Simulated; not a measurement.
# Ti2GeC: properties at the relaxed cell

One table from this session's results is given with a row withheld; the runs are named, their logs left out.

Method: DFT PBE, scalar-relativistic, plane waves, PAW.

**The system as given**

Symmetry: P6_3/mmc, No. 194, hexagonal system. The conventional cell has a = 3.089 Å, b = 3.089 Å, c = 13.016 Å, α = 90.00°, β = 90.00°, γ = 120.00°. Ti (site symmetry 3m) is surrounded by 3 C at 2.12 Å. Around Ge (site symmetry -6m2) lie 6 Ti at 2.75 Å and 6 Ge at 3.09 Å. Around C (site symmetry -3m) lie 6 Ti at 2.12 Å.

As a file:

```cif
data_structure
_symmetry_space_group_name_H-M 'P 1'
_symmetry_Int_Tables_number 1
_cell_length_a 3.0888
_cell_length_b 3.0888
_cell_length_c 13.0161
_cell_angle_alpha 90.000
_cell_angle_beta 90.000
_cell_angle_gamma 120.000
_cell_volume 107.54
loop_
_atom_site_label
_atom_site_type_symbol
_atom_site_fract_x
_atom_site_fract_y
_atom_site_fract_z
_atom_site_occupancy
Ti1 Ti 0.66667 0.33333 0.58873 1
Ti2 Ti 0.33333 0.66667 0.41127 1
Ti3 Ti 0.33333 0.66667 0.08873 1
Ti4 Ti 0.66667 0.33333 0.91127 1
Ge1 Ge 0.66667 0.33333 0.25000 1
Ge2 Ge 0.33333 0.66667 0.75000 1
C1 C 0.00000 0.00000 0.50000 1
C2 C 0.00000 0.00000 0.00000 1
```

It goes back to an entry of the Materials Project.

It is the result of an earlier relaxation at this level (volume 13.44 Å³/atom; gap on the mesh: none (metal)).

The first run:

input.yaml

```yaml
crystal:
  lattice:
    - [3.0575499611, 0.0, 0.0]
    - [-1.5287749806, 2.6479159397, 0.0]
    - [0.0, 0.0, 12.8845751389]
  atoms:
    - { symbol: Ti, position: [0.6666666667, 0.3333333333, 0.5887272087] }
    - { symbol: Ti, position: [0.3333333333, 0.6666666667, 0.4112727913] }
    - { symbol: Ti, position: [0.3333333333, 0.6666666667, 0.0887272087] }
    - { symbol: Ti, position: [0.6666666667, 0.3333333333, 0.9112727913] }
    - { symbol: Ge, position: [0.6666666667, 0.3333333333, 0.25] }
    - { symbol: Ge, position: [0.3333333333, 0.6666666667, 0.75] }
    - { symbol: C, position: [0.0, 0.0, 0.5] }
    - { symbol: C, position: [0.0, 0.0, 0.0] }
basis:
  ecutwfc: 420
kpoints:
  mp_grid: { grid: [15, 15, 4] }
hamiltonian:
  xc: pbe
scf:
  occupations: { method: gaussian, width: 0.1 }
output:
  forces: true
  stress: true
  eigenvalues: true
relax:
  adjacent_minimum: "off"
  f_tol: 0.01
  max_steps: 30
  cell: { stress_tol: 0.1, fix: [volume] }
```

Started as:

```sh
> dft run input.yaml --threads 2 --pin off --max-ram 5120MiB --backend cpu --events-out ev --progress --plain --runs-dir out
```

Steps of the session up to this table: Volume × 0.97; Point at V/V0 = 1.03; The cell scaled to 0.94 of its volume; The cell scaled to 1.06 of its volume; Point at V/V0 = 0.91; The cell scaled to 1.10 of its volume; Point at V/V0 = 0.88.

One of the session's tables, all rows but one given; the rest of the session is left out.

It belongs to the step «Fit of the equation of state». 

```
volume (Å³/atom)  energy above the lowest point (meV/atom)  pressure (GPa)
          11.830                                     117.2           26.16
          12.233                                         ?               ?
          12.636                                      26.0           10.95
          13.039                                       6.1            5.02
          13.443                                       0.0            0.00
          13.846                                       5.5           -4.26
          14.249                                      21.0           -7.86
          14.787                                      54.2          -11.74
```

**Question.** Estimate the row for volume (Å³/atom) = 12.233.

Worked estimate for «energy above the lowest point (meV/atom)». A straight line through the neighbours (11.830, 117.2) and (12.636, 26.0) gives 117.2 + (26.0 − 117.2) × (12.233 − 11.830) / (12.636 − 11.830) = 71.6; a parabola fitted to 3 rows on both sides gives 63.0.

As computed: energy above the lowest point (meV/atom): 62.0; pressure (GPa): 17.93. In «energy above the lowest point (meV/atom)» the line misses by +9.6 and the parabola by +1.0.

Wall time of the runs with 8 atoms in the input, where recorded: PBE fixed-volume relaxation (7 runs), 40 to 77 s each on 2 threads of Intel Xeon Platinum 8223CL (Skylake/Cascade Lake); PBE cell relaxation, 60 s on 2 threads of Intel Xeon Platinum 8259CL (Skylake/Cascade Lake). This isn't a like-for-like benchmark. The hosts were shared, and the program was a development build.
